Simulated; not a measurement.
**YbSb2: single point with PBEsol**

Crystal: YbSb2.

```
CELL_PARAMETERS angstrom
2.29825 -8.43838 0.00000
2.29825 8.43838 0.00000
0.00000 0.00000 4.34302
ATOMIC_POSITIONS crystal
Yb 0.10895 0.90609 0.74849
Yb 0.89631 0.09628 0.26240
Sb 0.74542 0.25783 0.76155
Sb 0.25681 0.74574 0.24681
Sb 0.43762 0.56227 0.75263
Sb 0.55791 0.43566 0.25373
```

The cell is a database's computed one.

The cell isn't the ideal one: atoms moved at random, drawn with an rms of 0.05 Å.

```
Program             : unnamed code
Task                : single point
Functional          : PBEsol
Potentials or basis : built-in PAW
Cutoff              : 420 eV (not typed: the program's choice for these potentials)
k mesh              : 6 × 6 × 6
Occupations         : fermi-dirac, width 0.05 eV
Spin                : collinear spin, ferromagnetic start
Starting moments    : [1.0, 1.0, 0.0, 0.0, 0.0, 0.0] μB
```

```json
{
 "Pressure": "-4.0 GPa",
 "Largest force": "0.297 eV/Å",
 "Band gap on the k mesh": "none (metal or under the smearing width)",
 "Net moment": "0.00 μB per cell",
 "Absolute moment": "0.00 μB per cell"
}
```

Forces on the atoms (eV/Å):
```
Yb  -0.166 -0.192  0.057
Yb   0.062  0.270 -0.109
Sb   0.010 -0.141 -0.104
Sb  -0.009  0.086  0.107
Sb  -0.047  0.162  0.090
Sb   0.150 -0.184 -0.042
```

Stress tensor (GPa, compression positive):
```
-4.61  0.05 -0.03
 0.05 -3.78 -0.07
-0.03 -0.07 -3.59
```

Levels at points of the mesh, in eV from the Fermi level:
Spin up:
```csv
k point,band 50,band 51,band 52,band 53,band 54,band 55,band 56,band 57,band 58,band 59
"(0.00, 0.00, 0.00)",-0.38,-0.37,-0.37,-0.34,0.16,0.75,1.07,1.15,1.78,2.06
"(0.00, 0.00, -0.50)",-0.41,-0.38,-0.38,-0.26,-0.21,-0.21,-0.15,0.10,0.14,2.32
"(0.00, -0.50, 0.00)",-0.39,-0.39,-0.38,-0.30,-0.20,-0.15,0.35,0.61,0.89,2.31
"(0.00, -0.50, -0.50)",-0.41,-0.41,-0.40,-0.37,-0.37,1.25,1.33,1.87,1.88,3.49
"(-0.50, 0.00, 0.00)",-0.39,-0.39,-0.38,-0.30,-0.20,-0.15,0.37,0.63,0.90,2.30
"(-0.50, 0.00, -0.50)",-0.41,-0.41,-0.40,-0.37,-0.37,1.24,1.32,1.84,1.84,3.50
"(-0.50, -0.50, 0.00)",-0.37,-0.37,-0.35,-0.34,0.38,0.51,0.56,1.39,2.36,2.55
"(-0.50, -0.50, -0.50)",-0.40,-0.38,-0.37,-0.35,-0.34,-0.33,-0.32,1.83,1.89,2.54
```
Spin down:
| k point | band 50 | band 51 | band 52 | band 53 | band 54 | band 55 | band 56 | band 57 | band 58 | band 59 |
| --- | --- | --- | --- | --- | --- | --- | --- | --- | --- | --- |
| (0.00, 0.00, 0.00) | -0.38 | -0.37 | -0.37 | -0.34 | 0.16 | 0.75 | 1.07 | 1.15 | 1.78 | 2.06 |
| (0.00, 0.00, -0.50) | -0.41 | -0.38 | -0.38 | -0.26 | -0.21 | -0.21 | -0.15 | 0.10 | 0.14 | 2.32 |
| (0.00, -0.50, 0.00) | -0.39 | -0.39 | -0.38 | -0.30 | -0.20 | -0.15 | 0.35 | 0.61 | 0.89 | 2.31 |
| (0.00, -0.50, -0.50) | -0.41 | -0.41 | -0.40 | -0.37 | -0.37 | 1.25 | 1.33 | 1.87 | 1.88 | 3.49 |
| (-0.50, 0.00, 0.00) | -0.39 | -0.39 | -0.38 | -0.30 | -0.20 | -0.15 | 0.37 | 0.63 | 0.90 | 2.30 |
| (-0.50, 0.00, -0.50) | -0.41 | -0.41 | -0.40 | -0.37 | -0.37 | 1.24 | 1.32 | 1.84 | 1.84 | 3.50 |
| (-0.50, -0.50, 0.00) | -0.37 | -0.37 | -0.35 | -0.34 | 0.38 | 0.51 | 0.56 | 1.39 | 2.36 | 2.55 |
| (-0.50, -0.50, -0.50) | -0.40 | -0.38 | -0.37 | -0.35 | -0.34 | -0.33 | -0.32 | 1.83 | 1.89 | 2.54 |

Run time: 5.5 min on 2 threads of Arm Neoverse V1, with other jobs on the host, peak memory 1.7 GiB.

Caveat: spin-orbit coupling is left out, which moves the levels of the heavy elements; without U or exact exchange the f levels are misplaced, which can shift volumes; the PAW data sets come from PBE, with cores solved anew for the run's functional, which leaves a small shift of forces and pressure; the starting moments weren't kept. The state reached can hang on the start; a lower one may exist.
